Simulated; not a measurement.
The cell is COD entry 1538529, as deposited and not checked against the literature; nothing was relaxed.

Input and log of a run on SrSi: DFT, PBE, all-electron LAPW, scalar-relativistic.

Command: `dft run input.yaml --threads 1 --pin off --max-ram 3072MiB --backend cpu --events-out ev --progress --plain --runs-dir out` The run took 110 s on 1 thread of Arm Neoverse V1, on a shared host.

```yaml
crystal:
  lattice:
    - [2.415, -5.665, 0.0]
    - [2.415, 5.665, 0.0]
    - [0.0, 0.0, 4.04]
  atoms:
    - { symbol: Sr, position: [0.64, 0.36, 0.75] }
    - { symbol: Sr, position: [0.36, 0.64, 0.25] }
    - { symbol: Si, position: [0.934, 0.066, 0.75] }
    - { symbol: Si, position: [0.066, 0.934, 0.25] }
kpoints:
  mp_grid: { grid: [8, 8, 8] }
  band_path:
    path:
      - [0.0, 0.0, 0.0]
      - [-0.5, 0.5, 0.0]
      - [-0.2954333176, 0.7045666824, 0.0]
      - [0.2954333176, 0.2954333176, 0.0]
      - [0.0, 0.0, 0.0]
      - [0.0, 0.0, 0.5]
      - [0.2954333176, 0.2954333176, 0.5]
      - [-0.2954333176, 0.7045666824, 0.5]
      - [-0.5, 0.5, 0.5]
    npoints: 14
scf:
  occupations: { method: fermi_dirac, width: 0.05 }
hamiltonian:
  xc: pbe
  pseudopotentials: { kind: all_electron, lapw: { basis_error: 0.001 } }
output:
  forces: true
  stress: true
  eigenvalues: true
  fatbands: true
  populations: true
  dos: { projected: true, de: 0.2, e_range: [-14, 8] }
```

Output:

```
Sr: projections on atomic orbitals take those of the free atom 1s2 2s2 2p6 3s2 3p6 3d10 4s2 4p6 5s2, of charge +0.00 (hamiltonian.pseudopotentials.projection_atoms)
Si: projections on atomic orbitals take those of the free atom 1s2 2s2 2p6 3s2 3p2, of charge +0.00 (hamiltonian.pseudopotentials.projection_atoms)
LAPW: plane waves up to 6.829 Å⁻¹, error target 1.0e-3 eV per atom; small_component_spin mean_spin; Si in spheres of 1.257 Å, 12 of its electrons in bands, Dirac shells []; Sr in spheres of 1.460 Å, 28 of its electrons in bands, Dirac shells []
Engine: dft
Pseudopotentials: kind: all_electron
Pseudopotential: Sr, LAPW, valence charge 28, Koelling and Harmon's equation, gaussian nucleus
Pseudopotential: Si, LAPW, valence charge 12, Koelling and Harmon's equation, gaussian nucleus
Functional definition: PBE
  parameter kappa = 0.804
  parameter beta = 0.06672455060314922
  exchange = pbe_x(kappa = kappa, mu = beta*pi^2/3)
  correlation = pbe_c(beta = beta)
Crystal: 4 atoms, lattice volume = 110.542 Å³
Basis set: ecut = 177.69768470066398 eV, 573 PW (Γ), FFT grids on a1+a2, a2, a3, exchange–correlation at level 2
Bands: 48, of which v1, the nominal top of the filled ones, is band 40 counted from 1 (39 counted from 0)
Symmetry: 8 space group operations
Space group: Cmcm (ITA 63), of the structure as read, at distance tolerance 4.8e-5 Å
k-points: 105 of 512
Non-local potential: Sr, projectors of the file, none
Non-local potential: Si, projectors of the file, none
Initial density: superposition of atomic densities (chi_scale 0.1, normalization cell, long waves kept (reshape's long-wave potential 0.02 eV rms))
Initial wavefunctions: plane waves of lowest kinetic energy (no species holds an atomic orbital)
Functional: x = pbe(κ = 0.804, μ = 0.2195149727645171), c = pbe(β = 0.06672455060314922)
iter 1 solved again at ethr=2.50e-3 eV; its pass at ethr=1.00e-1 eV (dr2=2.00e0 eV) is discarded
SCF iter   1: F=—  HF=-188825.072632 eV  |F-HF|=—  |Δ(HF+E_count)|=         —  Δρ=2.24e-2  dr2=2.01e0  ethr=2.50e-3  ⟨swp⟩=2.0  Hψ=31302  notcnv=0
preconditioner: auto → Kerker (q_TF=auto, 2.585 Å⁻¹)  [metal: Δε(μ)=0.019 eV  Ē_g=6.948 eV  σ=0.050 eV  W_gap=0.10  n_scr=26 (ndim 8)  ℏωp=12.2 eV  f_vac=0.000  D(μ)=0.83/eV (n_scr^D=2)]
SCF iter   2: F=—  HF=-188824.890261 eV  |F-HF|=—  |Δ(HF+E_count)|=   1.82e-1  Δρ=1.67e-2  dr2=1.21e0  ethr=2.50e-3  ⟨swp⟩=2.0  Hψ=15587  notcnv=0
iter 3 solved again at ethr=7.85e-5 eV; its pass at ethr=1.51e-3 eV (dr2=6.28e-2 eV) is discarded
SCF iter   3: F=—  HF=-188824.641636 eV  |F-HF|=—  |Δ(HF+E_count)|=   2.49e-1  Δρ=3.79e-3  dr2=6.26e-2  ethr=7.85e-5  ⟨swp⟩=2.0  Hψ=25253  notcnv=0
SCF iter   4: F=—  HF=-188824.638824 eV  |F-HF|=—  |Δ(HF+E_count)|=         —  Δρ=1.34e-3  dr2=5.39e-3  ethr=7.83e-5  ⟨swp⟩=2.6  Hψ=16059  notcnv=0
the basis was enlarged: its passes take 406.4 KiB over the memory plan, 1 of 1 planned eigensolver slots
SCF iter   5: F=—  HF=-188824.635945 eV  |F-HF|=—  |Δ(HF+E_count)|=   2.88e-3  Δρ=8.57e-4  dr2=2.48e-3  ethr=6.74e-6  ⟨swp⟩=2.0  Hψ=15185  notcnv=0
SCF iter   6: F=—  HF=-188824.635976 eV  |F-HF|=—  |Δ(HF+E_count)|=   3.07e-5  Δρ=3.72e-4  dr2=4.12e-4  ethr=3.10e-6  ⟨swp⟩=3.0  Hψ=15523  notcnv=0
SCF iter   7: F=—  HF=-188824.635950 eV  |F-HF|=—  |Δ(HF+E_count)|=   2.63e-5  Δρ=9.52e-5  dr2=3.13e-5  ethr=5.16e-7  ⟨swp⟩=3.0  Hψ=15698  notcnv=0
SCF iter   8: F=—  HF=-188824.635960 eV  |F-HF|=—  |Δ(HF+E_count)|=   1.04e-5  Δρ=4.32e-5  dr2=3.94e-6  ethr=3.91e-8  ⟨swp⟩=3.0  Hψ=15464  notcnv=0
SCF iter   9: F=—  HF=-188824.635961 eV  |F-HF|=—  |Δ(HF+E_count)|=   4.80e-7  Δρ=1.48e-5  dr2=4.95e-7  ethr=4.93e-9  ⟨swp⟩=3.0  Hψ=15673  notcnv=0
SCF iter  10: F=-188824.635960 eV  HF=-188824.635960 eV  |F-HF|=2.06e-8  |Δ(HF+E_count)|=   2.55e-7  Δρ=7.08e-6  dr2=5.88e-8  ethr=6.19e-10  ⟨swp⟩=3.0  Hψ=15530  notcnv=0
SCF 1 converged in 10 iterations: F = -188824.635960 eV  dr2 = 5.88e-8
NSCF: frozen V_eff on 113 k-points
SCF converged after 10 iterations
Free energy (F): -188824.635960 eV
Harris-Foulkes:  -188824.635960 eV  (|F-HF|=2.06e-8)
Internal energy: -188824.624106 eV  (E = F + TS)
E sigma→0 (E₀):  -188824.630033 eV
Entropy (-TS):   -0.011854 eV (-2.964 meV/atom)
Fermi energy:    9.146608 eV
--- Per-component energies (eV) ---
  E_band       = -8047.501285
  E_kinetic    = 194002.711879
  E_xc         = -6863.165716
  E_electrostatic = -375964.170269  (all electrons and nuclei)
  E_smearing   = -0.011854  (= −TS)
  E_closure    = 0.000000  (closes the sum)
  E_atoms      = -188808.694823  (free atoms, spherical and without spin; not in F)
  Σ components = -188824.635960   (vs F -188824.635960, Δ=0.00e0)
  Basis errors (estimates in eV, not in F): energy 5.3e-4 per atom: plane waves 4.9e-4 (2.8e-4 summed), levels above the bands 7.1e-39, relativity 2.8e-8, radial functions 3.9e-5, core shells 1.1e-10; eigenvalues (radial functions only) 9.0e-6; not estimated: angular momenta, meshes, grids; target (lapw.basis_error) 1.0e-3; muffin-tin radii Si 1.257 Å, Sr 1.460 Å
--- Forces (eV/Å), atoms counted from 1 ---
  atom   1  Sr     0.00000000     0.07282653     0.00000000
  atom   2  Sr     0.00000000    -0.07282653     0.00000000
  atom   3  Si     0.00000000    -0.23419908     0.00000000
  atom   4  Si     0.00000000     0.23419908     0.00000000
  max |Σ_I F_I| component: 0.00e0 eV/Å
--- Stress (GPa, compression-positive) ---
        0.035314       0.000000       0.000000
        0.000000      -0.071840       0.000000
        0.000000       0.000000       0.126308
  P = ⅓ Tr σ = 0.0299 GPa (0.299 kbar)
--- Band table (eV; the first three rows and the last of 105) ---
  k-point 0: bands = ["-318.9731", "-318.9731", "-241.3455", "-241.3455", "-241.3424", "-241.3424", "-241.3392", "-241.3392", "-124.7359", "-124.7345", "-113.2868", "-113.2868", "-113.2866", "-113.2866", "-113.2863", "-113.2863", "-113.2815", "-113.2815", "-113.2805", "-113.2805", "-80.8047", "-80.7965", "-80.7791", "-80.7751", "-80.7455", "-80.7445", "-26.3797", "-26.3308", "-8.6616", "-8.4604", "-8.3941", "-8.3813", "-8.2756", "-8.2308", "-0.5189", "3.9032", "6.9011", "6.9980", "7.4650", "8.7868", "10.1439", "10.1912", "11.6947", "12.1650", "12.5015", "12.8630", "13.0697", "13.1190"]
  k-point 1: bands = ["-318.9731", "-318.9731", "-241.3455", "-241.3455", "-241.3424", "-241.3424", "-241.3392", "-241.3392", "-124.7359", "-124.7345", "-113.2868", "-113.2868", "-113.2866", "-113.2866", "-113.2863", "-113.2863", "-113.2815", "-113.2815", "-113.2805", "-113.2805", "-80.8044", "-80.7969", "-80.7788", "-80.7752", "-80.7455", "-80.7445", "-26.3763", "-26.3311", "-8.6444", "-8.4539", "-8.4076", "-8.3925", "-8.2868", "-8.2695", "-0.3752", "3.8832", "6.6015", "7.0322", "7.0374", "9.6060", "9.7000", "10.1906", "11.3444", "11.7180", "12.3657", "12.9125", "13.0139", "13.4639"]
  k-point 2: bands = ["-318.9731", "-318.9731", "-241.3455", "-241.3455", "-241.3424", "-241.3424", "-241.3392", "-241.3392", "-124.7357", "-124.7347", "-113.2868", "-113.2868", "-113.2866", "-113.2866", "-113.2863", "-113.2863", "-113.2815", "-113.2815", "-113.2805", "-113.2805", "-80.8037", "-80.7980", "-80.7782", "-80.7755", "-80.7454", "-80.7447", "-26.3672", "-26.3326", "-8.5968", "-8.4679", "-8.4368", "-8.3897", "-8.3628", "-8.3204", "0.0458", "3.5400", "5.8857", "7.1404", "7.3655", "8.9109", "9.5003", "10.2785", "10.9834", "11.3647", "12.7128", "13.3277", "13.6786", "13.8628"]
  k-point 104: bands = ["-318.9731", "-318.9731", "-241.3455", "-241.3455", "-241.3424", "-241.3424", "-241.3392", "-241.3392", "-124.7352", "-124.7352", "-113.2868", "-113.2868", "-113.2866", "-113.2866", "-113.2863", "-113.2863", "-113.2815", "-113.2815", "-113.2805", "-113.2805", "-80.8011", "-80.8011", "-80.7766", "-80.7766", "-80.7450", "-80.7450", "-26.3444", "-26.3444", "-8.6653", "-8.6653", "-8.4000", "-8.4000", "-8.3036", "-8.3036", "1.7492", "1.7492", "6.0996", "6.0996", "7.9739", "7.9739", "10.2756", "10.2756", "11.3037", "11.3037", "11.5442", "11.5442", "13.7686", "13.7686"]
--- Löwdin populations: 4 sites ---
  site symbol       q [e]
     0     Sr     36.5054
     1     Sr     36.5054
     2     Si     15.1370
     3     Si     15.1370
  spilling = 0.006877 (of n_electrons = 104.000000)
```
